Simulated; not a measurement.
Deforming GaSb

```
Ga Sb
1.0
     0.00000    3.05900    3.05900
     3.05900    0.00000    3.05900
     3.05900    3.05900    0.00000
Ga Sb
1 1
Direct
  0.00000 0.00000 0.00000
  0.75000 0.75000 0.75000
```

Atom numbers follow the list: Ga1, Sb2.

The cell is COD entry 9008847, as deposited and not checked against the literature; nothing was relaxed. It differs from other determinations.

No spin–orbit coupling, which matters for the heavy atoms here.

Computed with an electronic-structure code, DFT, PBE, all-electron PAW with datasets made for the crystal, scalar-relativistic.

Settings: a Γ-centred 12×12×12 k mesh, Fermi–Dirac smearing of 0.08 eV, cutoff 260 eV (chosen by the program for this cell), no spin polarisation.

The unchanged cell is at 2.34 GPa, so energy changes include a term −P ΔV where the volume moves.

x, y and z are the Cartesian axes of the cell as listed; fractional coordinates follow a strain, and an engineering shear is twice the off-diagonal strain component.

Vzz stands for the principal value of largest size of the field-gradient tensor, whatever its axis.

No spin–orbit coupling: at heavy atoms the gradients can be off by tens of per cent for that reason.

Q: One change gave: energy change under 1 meV/atom; stress change (xx, yy, zz, yz, xz, xy) -0.21, -0.21, 0.41, 0.00, 0.00, 0.00 GPa, compression positive; Vzz in 10²¹ V/m²: Ga1 0 → 0.20 (η = 0.00), Sb2 0 → -0.33 (η = 0.00). Which change was it?
A. atom 1 (Ga) moved by (0.1155, 0.1155, 0.1155) Å
B. z strained by -1 % at fixed volume
C. x and y strained by +2 %, z held

A: B. For x and y strained by +2 %, z held: energy change -8 meV/atom; stress change (xx, yy, zz, yz, xz, xy) -2.28, -2.28, -1.48, 0.00, 0.00, 0.00 GPa, compression positive; Vzz in 10²¹ V/m²: Ga1 0 → 0.28 (η = 0.00), Sb2 0 → -0.39 (η = 0.00). For atom 1 (Ga) moved by (0.1155, 0.1155, 0.1155) Å: energy change +65 meV/atom; stress change (xx, yy, zz, yz, xz, xy) 0.67, 0.67, 0.67, -1.92, -1.92, -1.92 GPa, compression positive; change of the force on Ga1 (-0.664, -0.664, -0.664) eV/Å; Vzz in 10²¹ V/m²: Ga1 0 → 4.63 (η = 0.00), Sb2 0 → -3.02 (η = 0.00).

Q: What force constant does this one finite step give for Ga1 along its displacement (all its periodic images move with it)?

A: k = −ΔF·u/|u|² = 5.75 eV/Å², so the force pulls the atom back.

Timing: 4 timed runs behind this (inputs of 2 atoms) took 23 to 47 s of wall time each, on one thread of Arm Neoverse V2. Launch command: `dft run input.yaml --threads 1 --pin off --max-ram 2048MiB --backend cpu --events-out ev --progress --plain --runs-dir out`. The hosts were shared, so the times are rough. The program was a development build.
